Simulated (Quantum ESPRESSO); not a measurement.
The system is AlAs.

```
CELL_PARAMETERS angstrom
0.00000 2.83040 2.83040
2.83040 0.00000 2.83040
2.83040 2.83040 0.00000
ATOMIC_POSITIONS crystal
As 0.75000 0.75000 0.75000
Al 0.00000 0.00000 0.00000
```

Base run:

```yaml
Program: Quantum ESPRESSO 7.5
Functional: SCAN
Potentials_or_basis: SG15 PBE 1.2
Cutoff: 1020 eV
Density_cutoff: 4082 eV
k_mesh: 6 × 6 × 6
Occupations: fermi-dirac, width 0.05 eV
Spin: no spin polarisation
```

Its results: band gap on the k mesh 1.68 eV, indirect (least direct gap 2.53 eV); pressure 1.7 GPa.

**Question.** The run is repeated on the same cell with these changes: functional from SCAN to revTPSS. What comes out?

**Answer.** Band gap on the k mesh 1.37 eV, indirect (least direct gap 2.33 eV); pressure 2.6 GPa.

Caveats: the potentials were made for another functional, which shifts forces and pressure.

Wall-clock times with 2 atoms in the input: revTPSS band structure, 6.8 min; SCAN band structure, 7 min. They ran on one thread of Intel Xeon Platinum 8223CL (Skylake/Cascade Lake). Each time covers all that its run computed. The hosts were shared with other jobs.
